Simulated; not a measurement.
Theory: DFT PBE, scalar-relativistic, plane waves, PAW. Settings: cutoff 420 eV, Γ-centred meshes no coarser than 0.19 Å⁻¹ for metals and 0.3 Å⁻¹ for insulators (2π included), Gaussian smearing.

Temperature and zero-point effects are left out. Only the structures computed here compete, so a lower one can exist. The k mesh leaves about 4 meV/atom of noise in metals. Magnetic atoms first started from parallel or listed moments, and other orders weren't tried. The functional can misorder magnetic and non-magnetic phases.

Which is lower for MnNi₃, the A15 or the Cu3Au (L1_2) structure, and by how much?

The Cu3Au (L1_2) structure, by 174 meV/atom. It takes 11.3 Å³/atom against 11.7.

Run times: 5 of the runs behind this (PBE cell relaxation) took 47 s to 4.2 min of wall time each (median 3.5 min), on 1 to 4 threads of Arm Neoverse N1 or Arm Neoverse V2 (where recorded). Some shared hosts; development build.
